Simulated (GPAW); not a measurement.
Here is a GPAW 26.7.0 calculation.

run.py

```python
from ase import Atoms
from ase.calculators.mixing import SumCalculator
from ase.filters import FrechetCellFilter
from ase.io import write
from ase.optimize import BFGS
from dftd3.ase import DFTD3
from gpaw import GPAW, PW, setup_paths

setup_paths.insert(0, '.')

atoms = Atoms(['Ge', 'Ge'],
              cell=[[0.0, 2.82891, 2.82891],
                    [2.82891, 0.0, 2.82891],
                    [2.82891, 2.82891, 0.0]],
              scaled_positions=[[0.75, 0.75, 0.75],
                                [0.5, 0.5, 0.5]],
              pbc=True)

calc = GPAW(mode=PW(600),
            xc='PBEsol',
            kpts={'size': (8, 8, 8), 'gamma': True},
            occupations={'name': 'fermi-dirac', 'width': 0.05},
            nbands=11,
            convergence={'density': 1e-05, 'forces': 0.0001},
            maxiter=150,
            txt='gpaw.txt')
atoms.calc = SumCalculator([calc, DFTD3(damping='d3bj', params_tweaks=dict(method='pbesol', atm=True))])
opt = BFGS(FrechetCellFilter(atoms), trajectory='relax.traj', logfile='-')
done = opt.run(fmax=0.02, steps=60)
calc.write('gs.gpw')
write('result.traj', atoms)
print('Converged:', done)
print('Cell:', atoms.cell.cellpar().round(4))
print('Volume:', round(atoms.get_volume(), 4))
print(atoms.get_scaled_positions().round(5))
```

Potentials or basis: PAW data sets generated in the run's folder for this functional, pw.

Run with:

```bash
$ gpaw-setup -f PBEsol Ge
$ OMP_NUM_THREADS=1 python run.py
```

Problem. What does it give for the space group after relaxing (to 0.05 Å)?

Solution. Fd-3m (No. 227).

Problem. Predict the dispersion energy per atom.

Solution. -0.263 eV.

Problem. Estimate the relaxed volume.

Solution. 22.40 Å³/atom.

Problem. Predict the relaxed cell.

Solution. a = 3.986 Å, b = 3.986 Å, c = 3.986 Å, α = 60.00°, β = 60.00°, γ = 60.00°.

Final structure:
```
Ge
1.0
     0.00000    2.81883    2.81883
     2.81883    0.00000    2.81883
     2.81883    2.81883    0.00000
Ge
2
Direct
  0.75000 0.75000 0.75000
  0.50000 0.50000 0.50000
```

Caveat: the real-space grid changes only in steps as the cell moves.

The cell as given is a measured one (22.64 Å³/atom); PBEsol+D3(BJ)+ATM puts the equilibrium volume -1.1 % from it, thermal expansion not counted.

The GPAW run behind this (2 atoms in its input) needed 58 s (wall time) on one thread of Intel Xeon at 2.5 GHz (Skylake/Cascade Lake). The host was shared with other jobs.
